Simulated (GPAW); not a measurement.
Crystal: RbH.

```
CELL_PARAMETERS angstrom
0.00000 3.01850 3.01850
3.01850 0.00000 3.01850
3.01850 3.01850 0.00000
ATOMIC_POSITIONS crystal
Rb 0.00000 0.00000 0.00000
H 0.50000 0.50000 0.50000
```

Base run:

| Quantity | Value |
| --- | --- |
| Program | GPAW 26.7.0 |
| Functional | PBEsol |
| Potentials or basis | PAW data sets generated in the run's folder for this functional |
| Cutoff | 600 eV |
| Basis | pw |
| k mesh | 8 × 8 × 8 |
| Occupations | fermi-dirac, width 0.05 eV |
| Spin | no spin polarisation |

Its results: band gap on the k mesh 2.73 eV, direct; pressure -0.6 GPa.

Question: The run is repeated on the same cell with these changes: functional from PBEsol to LDA; potentials or basis from PAW data sets generated in the run's folder for this functional to the program's PAW data sets (release 1.2.1) made for this functional. What comes out?

Answer: Band gap on the k mesh 2.54 eV, direct; pressure -1.5 GPa.

Wall times with 2 atoms in the input: PBEsol single point, 16 s; LDA band structure, 36 s. They ran on one thread of Arm Neoverse V1. Each time covers all that its run computed. The hosts were shared, so the times are rough.
